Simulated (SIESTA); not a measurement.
SiO2:

```
CELL_PARAMETERS angstrom
4.91497 0.00000 0.00000
-2.45748 4.25649 0.00000
0.00000 0.00000 5.43130
ATOMIC_POSITIONS crystal
Si 0.46891 0.00000 0.33333
Si 0.00000 0.46891 0.66667
Si 0.53109 0.53109 0.00000
O 0.85583 0.58661 0.88178
O 0.73078 0.14417 0.54844
O 0.41339 0.26922 0.21511
O 0.14417 0.73078 0.45156
O 0.58661 0.85583 0.11822
O 0.26922 0.41339 0.78489
```

The cell comes from a database or a generator and needn't be the stable form of this composition.

Base run:

* Program: SIESTA 5.4.2
* Functional: optB88-vdW
* Potentials or basis: PseudoDojo 0.4 standard (PBE files)
* Basis: DZP (energy shift 0.003 Ry)
* Grid cutoff: 800 Ry
* Energy shift: 0.003 Ry
* k mesh: 6 × 6 × 5
* Occupations: fermi-dirac, width 0.05 eV
* Spin: no spin polarisation

Its results: band gap on the k mesh 6.02 eV, indirect (least direct gap 6.33 eV); pressure 7.1 GPa; largest force 0.729 eV/Å.

Q: The run is repeated on the same cell with these changes: functional from optB88-vdW to vdW-DF2. What comes out?

A: Band gap on the k mesh 6.01 eV, indirect (least direct gap 6.31 eV); pressure 11.0 GPa; largest force 0.835 eV/Å.

Caveats: the potentials were made for another functional, which shifts forces and pressure; an odd mesh through Γ misses points on the zone boundary, where band edges often lie; the basis of atomic orbitals isn't converged, which shifts pressures, moduli and gaps.

Wall times with 9 atoms in the input: optB88-vdW single point, 3 min; vdW-DF2 single point, 3.4 min. They ran on one thread of Arm Neoverse V1. Launch command: `siesta SiO2.fdf > SiO2.out 2>&1`. This isn't a like-for-like benchmark. The hosts were shared with other jobs.
